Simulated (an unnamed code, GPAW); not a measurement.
# GaSe with PBE in single-zeta orbitals from a Python script

These are simulated results from GPAW 26.7.0, not measurements. The cell began as a database structure and was relaxed with r2SCAN+rVV10 in plane waves (unnamed code). All runs are without spin polarisation.

The symmetry is R3m (No. 160, trigonal); a = 3.756 Å, c = 24.089 Å in the conventional setting, 24.52 Å³ an atom. Ga has 1 Ga at 2.43 Å and 3 Se at 2.46 Å; Se has 3 Ga at 2.46 Å.

The basis is minimal: single zeta, one radial function for each shell that the log's basis lists. It describes the filled bands fairly and the empty ones poorly.

run.py reads:

```python
import json
from ase import Atoms
from gpaw import GPAW, PW, FermiDirac

atoms = Atoms(['Ga', 'Ga', 'Se', 'Se'],
              cell=[[1.877958, 1.084239, 8.029783], [-1.877958, 1.084239, 8.029783], [0.0, -2.168479, 8.029783]],
              scaled_positions=[[0.949348, 0.949348, 0.949348], [0.050296, 0.050296, 0.050296], [0.234682, 0.234682, 0.234682], [0.431674, 0.431674, 0.431674]],
              pbc=True)
calc = GPAW(mode='lcao', basis='sz(dzp)', h=0.2, xc='PBE', kpts={'size': (6, 6, 6), 'gamma': True},
            occupations=FermiDirac(0.02), maxiter=100, legacy_gpaw=True, txt='gpaw.txt')
atoms.calc = calc
res = {'energy': atoms.get_potential_energy(force_consistent=True)}
res['electrons'] = calc.get_number_of_electrons()
res['k'] = calc.get_ibz_k_points().tolist()
res['levels'] = [calc.get_eigenvalues(kpt=i).tolist() for i in range(len(res['k']))]
points = [[0.0, 0.0, 0.0], [-0.5, -0.5, -0.5], [-0.5, -0.178822, -0.821178], [-0.178822, 0.178822, -0.5], [0.0, 0.0, -0.5], [0.0, 0.339411, -0.339411], [-0.339411, 0.0, -0.660589], [-0.5, 0.0, -0.5]]
bands = calc.fixed_density(kpts=points, symmetry='off', txt='bands.txt')
res['points'] = [bands.get_eigenvalues(kpt=i).tolist() for i in range(len(points))]
json.dump(res, open('results.json', 'w'))
print('free energy (eV):', round(res['energy'], 5))
```

Command: `python run.py`.

The log gpaw.txt, trimmed of paths, versions and times, then the last line on the terminal. An iter line gives the energy in eV and the logarithms of the changes of orbitals (plane waves alone) and density (c: converged):

```
___ ___ ___ _ _ _
 |   |   |_  | | | |

 | | | | | . | | | |

 |__ |  _|___|_____|  26.7.0
 |___|_|

Input parameters:
  basis: sz(dzp)
  h: 0.2
  kpts: {gamma: True,
         size: (6, 6, 6)}
  maxiter: 100
  mode: lcao
  occupations: {fixmagmom: False,
                name: fermi-dirac,
                width: 0.02}
  xc: PBE

System changes: positions, numbers, cell, pbc, initial_charges, initial_magmoms

Initialize ...

species:
  Ga:
    name:    Gallium
    Z:       31.0
    valence: 3
    core:    28
    charge:  0.0  # [|e|]
    compensation charges:
      type: gauss
      rc: 0.37  # [Å]
      lmax: 2
    cutoffs:
      filter: 2.06  # [Å]
      core: 4.17  # [Å]
    projectors
    | kind |    occ | energy [eV] | rcut [Å] |

    |------|--------|-------------|----------|

    |   4s |  2.000 |      -8.945 |    1.164 |

    |   4p |  1.000 |      -2.580 |    1.164 |

    |    s |        |      18.266 |    1.164 |

    |    p |        |      24.631 |    1.164 |

    |    d |        |       0.000 |    1.164 |

    LCAO basis set for Ga:
      Name: sz(dzp)
      Number of radial functions: 2
      Number of spherical harmonics: 4
        l=0, rc=7.2656 Bohr: 4s-sz confined orbital
        l=1, rc=10.3438 Bohr: 4p-sz confined orbital
      Number of RI-basis functions 0

  Se:
    name:    Selenium
    Z:       34.0
    valence: 6
    core:    28
    charge:  0.0  # [|e|]
    compensation charges:
      type: gauss
      rc: 0.27  # [Å]
      lmax: 2
    cutoffs:
      filter: 1.77  # [Å]
      core: 2.67  # [Å]
    projectors
    | kind |    occ | energy [eV] | rcut [Å] |

    |------|--------|-------------|----------|

    |   4s |  2.000 |     -17.277 |    0.847 |

    |   4p |  4.000 |      -6.512 |    1.005 |

    |    s |        |       9.935 |    0.847 |

    |    p |        |      20.699 |    1.005 |

    |    d |        |       0.000 |    0.847 |

    LCAO basis set for Se:
      Name: sz(dzp)
      Number of radial functions: 2
      Number of spherical harmonics: 4
        l=0, rc=5.7344 Bohr: 4s-sz confined orbital
        l=1, rc=7.2656 Bohr: 4p-sz confined orbital
      Number of RI-basis functions 0

Reference energy: -237976.407319  # eV

Spin-paired calculation

Convergence criteria:
 Maximum [total energy] change in last 3 cyles: 0.0005 eV / valence electron
 Maximum integral of absolute [dens]ity change: 0.0001 electrons / valence electron
 Maximum integral of absolute [eigenst]ate change: 4e-08 eV^2 / valence electron
 Maximum number of scf [iter]ations: 100
 (Square brackets indicate name in SCF output, whereas a 'c' in
 the SCF output indicates the quantity has converged.)

Symmetries present (total): 2

  ( 1  0  0)  ( 0  1  0)
  ( 0  1  0)  ( 1  0  0)
  ( 0  0  1)  ( 0  0  1)

216 k-points: 6 x 6 x 6 Monkhorst-Pack grid + [1/12,1/12,1/12]
68 k-points in the irreducible part of the Brillouin zone
       k-points in crystal coordinates                weights
   0:     0.00000000    0.00000000    0.00000000          1/216
   1:     0.00000000    0.00000000    0.16666667          2/216
   2:     0.00000000    0.00000000    0.33333333          2/216
   3:     0.00000000    0.00000000    0.50000000          1/216
   4:     0.16666667   -0.16666667    0.00000000          2/216
   5:     0.16666667   -0.16666667    0.16666667          4/216
   6:     0.16666667   -0.16666667    0.33333333          4/216
   7:     0.16666667   -0.16666667    0.50000000          2/216
   8:     0.16666667    0.00000000   -0.33333333          4/216
   9:     0.16666667    0.00000000   -0.16666667          4/216
          ...
  67:     0.50000000    0.50000000    0.50000000          1/216

Wave functions: LCAO
  Diagonalizer: Serial LAPACK
  Atomic Correction: dense with blas
  Data-type: complex

Occupation numbers: Fermi-Dirac:
  width: 0.0200  # eV

Eigensolver
   LCAO using direct dense diagonalizer

Densities:
  Coarse grid: 16*16*16 grid
  Fine grid: 32*32*32 grid
  Total Charge: 0.000000

Density mixing:
  Method: separate
  Backend: msr1
  Linear mixing parameter: 0.05
  old densities: 10
  Width of damping distribution: 1.1
  Damping of long wavelength oscillations: 20

Hamiltonian:
  XC and Coulomb potentials evaluated on a 32*32*32 grid
  Using the PBE Exchange-Correlation functional
  Interpolation: tri-quintic (5. degree polynomial)
  Poisson solver: FastPoissonSolver using
    Stencil: 12*3+1=37 point O(h^6) finite-difference Laplacian
    FFT axes: [np.int64(0), np.int64(1), np.int64(2)]
    FST axes: []

XC parameters: PBE with 2 nearest neighbor stencil

Total number of cores used: 1

Number of atoms: 4
Number of atomic orbitals: 16
Number of bands in calculation: 15
Number of valence electrons: 18
Bands to converge: occupied
Positions:
   0 Ga    -0.000000   -0.000001   22.869175    ( 0.0000,  0.0000,  0.0000)
   1 Ga    -0.000000   -0.000000    1.211598    ( 0.0000,  0.0000,  0.0000)
   2 Se    -0.000000   -0.000000    5.653337    ( 0.0000,  0.0000,  0.0000)
   3 Se     0.000000   -0.000000   10.398746    ( 0.0000,  0.0000,  0.0000)

Unit cell:
           periodic     x           y           z      points  spacing
  1. axis:    yes    1.877958    1.084239    8.029783    16     0.2015
  2. axis:    yes   -1.877958    1.084239    8.029783    16     0.2015
  3. axis:    yes    0.000000   -2.168479    8.029783    16     0.2015

  Lengths:   8.317434   8.317434   8.317434
  Angles:   26.098168  26.098168  26.098172

Effective grid spacing dv^(1/3) = 0.2882

iter:   1   -10.125833        c
iter:   2   -10.036364        c -1.02
iter:   3    -9.675740        c -1.05
iter:   4    -9.653602        c -1.59
iter:   5    -9.653355        c -2.68
iter:   6    -9.653276c       c -2.90
iter:   7    -9.653275c       c -3.95
iter:   8    -9.653275c       c -4.41c

Converged after 8 iterations.

Energy contributions relative to reference atoms: (reference = -237976.407319)

Kinetic:        +38.617969
Potential:      -31.708406
External:        +0.000000
XC:             -17.767687
Entropy (-ST):   -0.000000
Local:           +1.204849
SIC:             +0.000000
--------------------------
Free energy:     -9.653275
Extrapolated:    -9.653275

Showing only first 2 kpts
 Kpt  Band  Eigenvalues  Occupancy
  0     7      3.22646    2.00000
  0     8      3.22656    2.00000
  0     9      6.27521    0.00000
  0    10      7.13922    0.00000

  1     7      2.82183    2.00000
  1     8      3.65724    2.00000
  1     9      7.11873    0.00000
  1    10      7.33742    0.00000

Fermi level: 5.01670

Gap: 0.861 eV
Transition (v -> c):
  (s=0, k=67, n=8, [0.50, 0.50, 0.50]) -> (s=0, k=67, n=9, [0.50, 0.50, 0.50])
No difference between direct/indirect transitions

free energy (eV): -9.65327
```

The gap in the log is over the mesh alone; results.json adds the listed points. PBE in single-zeta orbitals gives a gap of 0.86 eV. On the same cell, plane-wave PBE (unnamed code, 8×8×8 k points and the special points) gives a gap of 0.95 eV and r2SCAN a gap of 1.46 eV; on shared hosts these took about 9.8 and 21 core-seconds on the 4-atom cell. Semilocal gaps usually lie below measured ones.

The runs are scalar-relativistic, without spin-orbit coupling.
